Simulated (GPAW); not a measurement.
A run of GPAW 26.7.0 is set up as follows.

File run.py:

```python
from ase.eos import EquationOfState
from ase.io import Trajectory, read
from ase.units import GPa
from gpaw import GPAW, PW, setup_paths

setup_paths.insert(0, '.')

atoms = read('Sr3SnO.xyz')

traj = Trajectory('eos.traj', 'w')
volumes, energies = [], []
for x in [0.94, 0.96, 0.98, 1.0, 1.02, 1.04, 1.06]:
    a = atoms.copy()
    a.set_cell(atoms.cell * x**(1 / 3), scale_atoms=True)
    calc = GPAW(mode=PW(800),
                xc='GGA_X_OPTX+GGA_C_LYP',
                kpts={'size': (4, 4, 4), 'gamma': True},
                occupations={'name': 'fermi-dirac', 'width': 0.05},
                nbands=41,
                convergence={'density': 1e-05, 'energy': 1e-05},
                eigensolver='davidson',
                maxiter=150,
                txt=f'eos-{x:.2f}.txt')
    a.calc = calc
    energies.append(a.get_potential_energy(force_consistent=True))
    volumes.append(a.get_volume())
    p = -a.get_stress()[:3].mean() / GPa
    calc.write(f'eos-{x:.2f}.gpw')
    traj.write(a)
    print(f'{x:.2f} {volumes[-1]:10.4f} A^3 {energies[-1]:14.6f} eV {p:9.3f} GPa', flush=True)

v0, e0, B = EquationOfState(volumes, energies, eos='birchmurnaghan').fit()
print(f'V0 = {v0:.4f} A^3, E0 = {e0:.6f} eV, B0 = {B / GPa:.2f} GPa')
```

Contents of Sr3SnO.xyz:

```xyz
5
Lattice="5.1200000000 0.0000000000 0.0000000000 0.0000000000 5.1200000000 0.0000000000 0.0000000000 0.0000000000 5.1200000000" Properties=species:S:1:pos:R:3 pbc="T T T"
Sn     0.0000000000      0.0000000000      0.0000000000
Sr     2.5600000000      2.5600000000      0.0000000000
Sr     2.5600000000      0.0000000000      2.5600000000
Sr     0.0000000000      2.5600000000      2.5600000000
O      2.5600000000      2.5600000000      2.5600000000
```

Potentials or basis: PAW data sets generated in the run's folder for this functional, pw.

Command:

```console
$ gpaw-setup -f GGA_X_OPTX+GGA_C_LYP O Sn Sr
$ OMP_NUM_THREADS=1 python run.py
```

**Question.** Estimate the bulk modulus.

**Answer.** 38 GPa (rough).

**Question.** Predict the equilibrium volume.

**Answer.** 28.76 Å³/atom (rough: see the caveat).

Energy against volume, from the lowest point:
```tsv
volume (Å³/atom)	energy (meV/atom)
25.233	64.88
25.770	44.81
26.307	28.95
26.844	16.88
27.380	8.26
27.917	2.73
28.454	0.00
```

Caveat: the minimum lies near or beyond the end of the volumes run.

Run time: the OLYP equation of state behind this (5 atoms in its input) took 6 min on one thread of Arm Neoverse V1. The host was shared with other jobs, which can slow a run.
